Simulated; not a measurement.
Input and command of a calculation (plane waves; scalar-relativistic PAW potentials unless the input names others):

```yaml
crystal:
  lattice:
    - [3.0479093963, 0.0, 0.0]
    - [-1.5239546981, 2.6395669656, 0.0]
    - [0.0, 0.0, 7.438024935]
  atoms:
    - { symbol: Mg, position: [0.0, 0.0, 0.0] }
    - { symbol: Zn, position: [0.3333333333, 0.6666666667, 0.6686375894] }
    - { symbol: Zn, position: [0.6666666667, 0.3333333333, 0.3313624106] }
    - { symbol: O, position: [0.3333333333, 0.6666666667, 0.1605454554] }
    - { symbol: O, position: [0.6666666667, 0.3333333333, 0.8394545446] }
    - { symbol: O, position: [0.0, 0.0, 0.5] }
basis:
  ecutwfc: 420
  ecutrho_ratio: 1
kpoints:
  mp_grid: { grid: [12, 12, 4] }
hamiltonian:
  xc: pbe
scf:
  occupations: { method: gaussian, width: 0.02 }
  max_iter: 50
output:
  forces: true
  eigenvalues: true
  stress: true
```

```bash
dft run input.yaml --threads 4 --pin off --max-ram 9216MiB --backend cpu --events-out ev --progress --plain --runs-dir out
```

Abridged log:
```
Pseudopotentials: kind: paw
Pseudopotential: Mg, paw, valence charge 10, recommended cutoff 420 eV (normal)
Pseudopotential: Zn, paw, valence charge 12, recommended cutoff 420 eV (normal)
Pseudopotential: O, paw, valence charge 6, recommended cutoff 420 eV (normal)
Functional definition: PBE
Crystal: 6 atoms, lattice volume = 59.840 Å³
Basis set: ecut = 420 eV, 1165 PW (Γ), exchange–correlation on 32×32×80 points (8 copies of the dense FFT grid, shifted against one another)
Bands: 32, of which v1, the nominal top of the filled ones, is band 26 counted from 1 (25 counted from 0)
Symmetry: 12 space group operations
Space group: P-3m1 (ITA 164), of the structure as read, at distance tolerance 3.9e-5 Å
k-points: 69 of 576
Initial density: superposition of atomic densities (neutral atoms: chi_scale 0, normalization atom), corrected by the library's trained network
Initial wavefunctions: pseudopotential atomic-orbital guess
Functional: x = pbe(κ = 0.804, μ = 0.21951497), c = pbe(β = 0.06672455)
SCF iter   1: F=—  HF=-10271.041357 eV  |F-HF|=—  |Δ(HF+E_count)|=         —  Δρ=9.27e-3  dr2=3.27e-2  ethr=1.77e-3  ⟨swp⟩=6.1  Hψ=9993  notcnv=0
SCF iter   2: F=—  HF=-10271.033452 eV  |F-HF|=—  |Δ(HF+E_count)|=   7.90e-3  Δρ=1.89e-3  dr2=8.76e-4  ethr=6.29e-5  ⟨swp⟩=2.0  Hψ=4469  notcnv=0  defer=117
SCF iter   3: F=—  HF=-10271.033606 eV  |F-HF|=—  |Δ(HF+E_count)|=   1.54e-4  Δρ=1.44e-3  dr2=6.56e-4  ethr=1.68e-6  ⟨swp⟩=2.0  Hψ=3878  notcnv=0  defer=48
automatic band count: iteration 3 solves 31 bands in place of 32: the levels show a gap, and the empty bands left out lie too high to hold charge; the band table lists the bands solved (type scf.n_extra_bands for more)
SCF iter   4: F=—  HF=-10271.033737 eV  |F-HF|=—  |Δ(HF+E_count)|=   1.32e-4  Δρ=4.30e-4  dr2=7.18e-5  ethr=1.26e-6  ⟨swp⟩=2.0  Hψ=3605  notcnv=0  defer=48
SCF iter   5: F=—  HF=-10271.033559 eV  |F-HF|=—  |Δ(HF+E_count)|=   1.79e-4  Δρ=1.35e-4  dr2=4.57e-6  ethr=1.38e-7  ⟨swp⟩=2.0  Hψ=3690  notcnv=0  defer=48
SCF iter   6: F=—  HF=-10271.033572 eV  |F-HF|=—  |Δ(HF+E_count)|=   1.37e-5  Δρ=6.24e-5  dr2=1.99e-6  ethr=8.79e-9  ⟨swp⟩=2.0  Hψ=3609  notcnv=0  defer=48
SCF iter   7: F=—  HF=-10271.033572 eV  |F-HF|=—  |Δ(HF+E_count)|=   2.00e-7  Δρ=1.88e-5  dr2=1.06e-7  ethr=3.83e-9  ⟨swp⟩=2.0  Hψ=3519  notcnv=0  defer=48
SCF iter   8: F=-10271.033572 eV  HF=-10271.033572 eV  |F-HF|=1.11e-8  |Δ(HF+E_count)|=   1.11e-7  Δρ=3.79e-6  dr2=6.59e-9  ethr=1.92e-10  ⟨swp⟩=6.4  Hψ=8220  notcnv=0
SCF 1 converged in 8 iterations: F = -10271.033572 eV  dr2 = 6.59e-9
SCF converged after 8 iterations
Free energy (F): -10271.033572 eV
Harris-Foulkes:  -10271.033572 eV  (|F-HF|=1.11e-8)
Internal energy: -10271.033572 eV  (E = F + TS)
E sigma→0 (E₀):  -10271.033572 eV
Fermi energy:    9.890202 eV
--- Forces (eV/Å), atoms counted from 1 ---
  atom   1  Mg     0.00000000     0.00000000     0.00000000
  atom   2  Zn     0.00000000     0.00000000    -0.26282244
  atom   3  Zn     0.00000000     0.00000000     0.26282244
  atom   4  O      0.00000000     0.00000000     0.24750714
  atom   5  O      0.00000000     0.00000000    -0.24750714
  atom   6  O      0.00000000     0.00000000     0.00000000
--- Stress (GPa, compression-positive) ---
       27.902419       0.000000       0.000000
        0.000000      27.902419       0.000000
        0.000000       0.000000      27.267212
  P = ⅓ Tr σ = 27.6907 GPa (276.907 kbar)
```

Task: What should be changed?

Result: The fault is a density cutoff too low for products of the waves, which reach up to 4 times the waves' cutoff (basis.ecutrho_ratio: not typed → 1, the first being the value of the sound run). Setting it back cures it. The log, from which this was withheld above, says: «Warning: basis.ecutrho_ratio = 1 (ecutrho = 420 eV) is below the records' recommended 1680 eV» «settings of this run that can trade accuracy for cost: basis.ecutrho_ratio < 4. Do not mix this run's numbers with those of runs without the same settings; the input reference describes each key» The run converged all the same, with an energy at zero smearing 633 meV/atom below the reference's, pressure 27.69 GPa, largest force 0.263 eV/Å, gap on the mesh 1.89 eV, so convergence alone doesn't show that an input is right. A reference run on usual settings, whose relaxation ended at this geometry, converged, and the end of its own relaxation has pressure 0.00 GPa, largest force 0.000 eV/Å, gap on the mesh 1.74 eV.

The run took 2.6 s on 4 threads of Arm Neoverse V2, with other jobs on the host, peak memory 0.43 GiB.